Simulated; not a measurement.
Crystal: EuPd2.

```xyz
3
Lattice="-1.9803 1.9803 4.6227 1.9803 -1.9803 4.6227 1.9803 1.9803 -4.6227" Properties=species:S:1:pos:R:3 pbc="T T T"
Eu    0.0000    0.0000    0.0000
Pd    1.9803    0.0000    2.3114
Pd    0.0000    1.9803    2.3114
```

The cell comes from a database or a generator and needn't be the stable form of this composition.

- Program: an electronic-structure code
- Task: single point
- Functional: PBE
- Potentials or basis: built-in PAW
- Cutoff: 420 eV (not typed: the program's choice for these potentials)
- k mesh: 9 × 9 × 9
- Occupations: fermi-dirac, width 0.05 eV
- Spin: collinear spin, ferromagnetic start
- Starting moments: [7.0, 0.0, 0.0] μB

On this cell: pressure -2.4 GPa; largest force under 0.003 eV/Å; net moment 6.81 μB per cell; site moments Eu +6.66; Pd -0.04 μB; band gap on the k mesh none (metal or under the smearing width).

The same run follows on a disturbed copy (atoms moved at random, drawn with an rms of 0.05 Å):

```xyz
3
Lattice="-1.9803 1.9803 4.6227 1.9803 -1.9803 4.6227 1.9803 1.9803 -4.6227" Properties=species:S:1:pos:R:3 pbc="T T T"
Eu    0.0075    0.0032    0.0105
Pd    1.9586    0.0144    2.2900
Pd    0.0240    1.9652    2.3066
```

Problem. What does the disturbed cell give?

Solution. The energy (extrapolated to zero smearing) moves by +2.4 meV/atom; pressure -2.3 GPa; largest force 0.234 eV/Å; net moment 6.81 μB per cell; site moments Eu +6.65; Pd -0.04 μB; band gap on the k mesh none (metal or under the smearing width).

Forces in eV/Å, atoms in the order of the input:
```
Eu  -0.013 -0.007 -0.091
Pd   0.192 -0.117  0.068
Pd  -0.179  0.124  0.023
```

Stress tensor (GPa, compression positive):
```
-2.58 -0.09  0.29
-0.09 -2.63  0.19
 0.29  0.19 -1.71
```

Caveats: spin-orbit coupling is left out, which moves the levels of the heavy elements; without U or exact exchange the f levels are misplaced, which can close gaps and shift moments and volumes.

Of two timed runs behind this (PBE single point; inputs of 3 atoms), the shorter needed 22 s of wall time and the longer 3.3 min, on 2 threads of Arm Neoverse V1. Launch command: `dft run input.yaml --threads 2 --pin off --max-ram 5120MiB --backend cpu --events-out ev --progress --plain --runs-dir out`. The hosts were shared with other jobs. The program was a development build.
